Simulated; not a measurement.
# All-electron card of W$_{2}$C

```
CELL_PARAMETERS angstrom
3.07005 0.00000 0.00000
-1.53502 2.65874 0.00000
0.00000 0.00000 4.67843
ATOMIC_POSITIONS crystal
W 0.33333 0.66667 0.74633
W 0.66667 0.33333 0.25367
C 0.00000 0.00000 0.00000
```

Atom numbers follow the list: W1, W2, C3.

The cell is the one relaxed in the Materials Project (mp-1008625), not relaxed further here; entries there can be hypothetical.

Spin–orbit coupling is left out, though it moves levels of the heavy atoms by tenths of an eV or more.

All numbers are computed: DFT, r2SCAN, all-electron LAPW, scalar-relativistic; DFT, r2SCAN, PAW with the program's default frozen-core files, scalar-relativistic.

For LAPW: a Γ-centred 14×14×8 k mesh, Fermi–Dirac smearing of 0.05 eV, basis error target 1 meV/atom, no spin polarisation. PAW takes a cutoff of 500 eV at this cell (files made with PBE, cores remade for this functional). The runs share mesh, smearing and spin set-up. Values come from LAPW unless marked.

```yaml
Pressure_at_this_cell: -6.23 GPa
Density_of_states_at_the_Fermi_level_0.2_eV_bin: 1.28 states/eV per cell
Band_gap: "none: bands cross the Fermi level, a metal"
Stress_xx_yy_zz_compression_positive: -6.17, -6.17, -6.36 GPa
Volume_per_atom: 12.73 Å³
```

**Question.** Löwdin charges (with 0.20 e of the cell spilling out of the atomic basis, so their sizes and signs hang on that basis): what does the calculation give?

**Answer.** W1 0.47, C3 -0.73 e.

**Question.** Give the computed value. Bader charges (from the PAW run).

**Answer.** W1 +0.84, C3 -1.68 e.

**Question.** Predict this quantity. Largest force.

**Answer.** 0.061 eV/Å on W1.

Of two timed runs behind this (inputs of 3 atoms), the shorter took 47 s of wall time and the longer 2.5 min, on one thread (processor not recorded). The program was a development build.
